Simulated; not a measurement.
# Field gradients at the nuclei in PbSO3

The cell is a computed structure from the Materials Project (it need not be an observed phase), taken as it stands.

```cif
data_PbSO3
_symmetry_space_group_name_H-M 'Pnma'
_symmetry_Int_Tables_number 62
_cell_length_a 8.0540
_cell_length_b 5.5703
_cell_length_c 6.9071
_cell_angle_alpha 90.000
_cell_angle_beta 90.000
_cell_angle_gamma 90.000
loop_
_atom_site_label
_atom_site_type_symbol
_atom_site_symmetry_multiplicity
_atom_site_Wyckoff_symbol
_atom_site_fract_x
_atom_site_fract_y
_atom_site_fract_z
Pb Pb 4 c 0.6835 0.2500 0.3584
S S 4 c 0.9651 0.7500 0.3512
O9 O 8 d 0.0623 0.0303 0.7842
O17 O 4 c 0.3122 0.7500 0.0160
```

One atom of each set is listed.

Computed with an electronic-structure code: DFT, r2SCAN, plane waves and PAW, scalar-relativistic, 500 eV cutoff, Γ-centred 3×5×4 k-points, Fermi–Dirac smearing 0.02 eV.

V_zz is the principal component of the electric field gradient with the largest magnitude, η = (V_xx − V_yy)/V_zz and C_Q = eQV_zz/h.

33S: I = 3/2, Q = -69.40 mb; ¹⁷O: I = 5/2, Q = -25.58 mb. Nuclear quadrupole moments: year-2017 set (Pyykkö).

Question: Which values are expected at the nuclei?

Answer: 

| site | atoms | first shell | V_zz (10²¹ V/m²) | η | C_Q (MHz) |
| --- | --- | --- | --- | --- | --- |
| Pb | 4 | 9 O at 2.57–3.10 Å | -7.46 | 0.42 | – |
| S | 4 | 3 O at 1.54–1.56 Å | -19.65 | 0.05 | 33.0 |
| O9 | 8 | 1 S at 1.56 Å; also 3 Pb at 2.57–2.92 Å | 12.21 | 0.12 | -7.55 |
| O17 | 4 | 1 S at 1.54 Å; also 3 Pb at 2.59–3.10 Å | 12.38 | 0.04 | -7.66 |

At O9 and O17 V_zz points along its bond to S (within 2°) in each case. At S V_zz stands upright on the plane through its three neighbours (within 3°).

Pb has no stable isotope with a ground-state quadrupole moment in the table, so no C_Q is given.

The largest force is 0.5 eV/Å, so the atoms aren't at the calculated equilibrium and relaxing them would move these values. Spin–orbit coupling is left out, which by the program's warning shifts gradients at and beside Pb by some per cent, and by up to a factor of two.

The run took 1.9 min of wall time (1.9 min of CPU time) and 1.5 GiB at its peak, on 1 thread of Intel Xeon Platinum 8488C (Sapphire Rapids) (x86_64; 16 cores open to the job, memory cap 2.5 GiB, no GPU), a shared host with a load of 0.6 a core.
